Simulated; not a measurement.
# HgO: equation of state with PBE

HgO:

```
Hg O
1.0
    -1.16244    2.58086    1.28579
     1.51702   -2.99973    2.27521
     1.57890    3.24926   -1.94225
Hg O
1 1
Direct
  0.00260 0.99974 0.99999
  0.66740 0.17026 0.50001
```

```
Program             : unnamed code
Task                : equation of state
Functional          : PBE
Potentials or basis : JTH PAW
Cutoff              : 1380 eV
Density cutoff      : 5520 eV
k mesh              : 10 × 10 × 9
Occupations         : fermi-dirac, width 0.05 eV
Spin                : no spin polarisation
```

```yaml
Equilibrium_volume: outside the volumes run
```

Energy against volume, from the lowest point:
```tsv
volume (Å³/atom)	energy (meV/atom)
14.628	450.67
14.940	352.38
15.251	264.60
15.562	186.31
15.873	116.64
16.185	54.77
16.496	0.00
```

All runs of the series together: 6.4 min on 2 threads of Arm Neoverse V1, on a shared host.

Spin-orbit coupling is left out, which matters for the levels of Hg.
